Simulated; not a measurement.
Set up this calculation, as the native input.

- Task: single point
- Functional: PBE
- Potentials or basis: built-in PAW
- Cutoff: 420 eV (not typed: the program's choice for these potentials)
- k mesh: 8 × 8 × 8
- Occupations: gaussian, width 0.024 eV
- Spin: no spin polarisation

LuSb:

```
CELL_PARAMETERS angstrom
0.00000 3.03933 3.03933
3.03933 0.00000 3.03933
3.03933 3.03933 0.00000
ATOMIC_POSITIONS crystal
Lu 0.00000 0.00000 0.00000
Sb 0.50000 0.50000 0.50000
```

The cell is a database's computed one.

These files were run (other wordings do the same):

input.yaml

```yaml
crystal:
  lattice:
    - [0.0, 3.0393308489, 3.0393308489]
    - [3.0393308489, 0.0, 3.0393308489]
    - [3.0393308489, 3.0393308489, 0.0]
  atoms:
    - { symbol: Lu, position: [0.0, 0.0, 0.0] }
    - { symbol: Sb, position: [0.5, 0.5, 0.5] }
hamiltonian:
  xc: pbe
  pseudopotentials: { kind: paw }
kpoints:
  mp_grid: { grid: [8, 8, 8] }
scf:
  occupations: { method: gaussian, width: 0.024 }
output:
  forces: true
  stress: true
  eigenvalues: true
```

Potentials or basis: built-in PAW.

Run with:

```bash
$ dft run input.yaml --threads 2 --pin off --max-ram 5632MiB --backend cpu --events-out ev --progress --plain --runs-dir out
```

Results of the run:

```yaml
Pressure: 0.5 GPa
Band_gap_on_the_k_mesh: none (metal or under the smearing width)
```

It took 0.88 s on 2 threads of Intel(R) Xeon(R) 6975P-C (Granite Rapids), on a shared host, peak memory 0.42 GiB.
